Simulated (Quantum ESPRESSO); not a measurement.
Crystal: TiAu.

```xyz
2
Lattice="3.2540 0.0000 0.0000 0.0000 3.2540 0.0000 0.0000 0.0000 3.2540" Properties=species:S:1:pos:R:3 pbc="T T T"
Au    0.0000    0.0000    0.0000
Ti    1.6270    1.6270    1.6270
```

Measurements of this composition are mostly on another form, of space group No. 51.

- Program: Quantum ESPRESSO 7.5
- Task: single point
- Functional: PBEsol
- Potentials or basis: GBRV 1.5 PBEsol
- Cutoff: 612 eV
- Density cutoff: 4898 eV
- k mesh: 8 × 8 × 8
- Occupations: fermi-dirac, width 0.05 eV
- Spin: no spin polarisation

On this cell: pressure -5.3 GPa; largest force zero by symmetry; band gap on the k mesh none (metal or under the smearing width).

The same run follows on a disturbed copy (atoms moved at random, drawn with an rms of 0.05 Å):

```xyz
2
Lattice="3.2540 0.0000 0.0000 0.0000 3.2540 0.0000 0.0000 0.0000 3.2540" Properties=species:S:1:pos:R:3 pbc="T T T"
Au    0.0138   -0.0448    0.0241
Ti    1.6522    1.6364    1.6327
```

Q: What does the disturbed cell give?

A: The energy (extrapolated to zero smearing) moves by +2.0 meV/atom; pressure -5.1 GPa; largest force 0.137 eV/Å; band gap on the k mesh none (metal or under the smearing width).

Forces in eV/Å, atoms in the order of the input:
```
Au   0.027  0.127 -0.044
Ti  -0.027 -0.127  0.044
```

Stress tensor (GPa, compression positive):
```
-5.13  0.03 -0.01
 0.03 -5.15 -0.05
-0.01 -0.05 -5.13
```

Time and hardware: of two timed runs behind this (PBEsol single point; inputs of 2 atoms), the shorter needed 28 s of wall time and the longer 1.8 min, on 2 MPI ranks of Arm Neoverse N1. Launch command of the longer: `OMP_NUM_THREADS=1 mpirun -n 2 pw.x -nk 2 -in pw.in > pw.out`. The hosts were shared, so the times are rough.
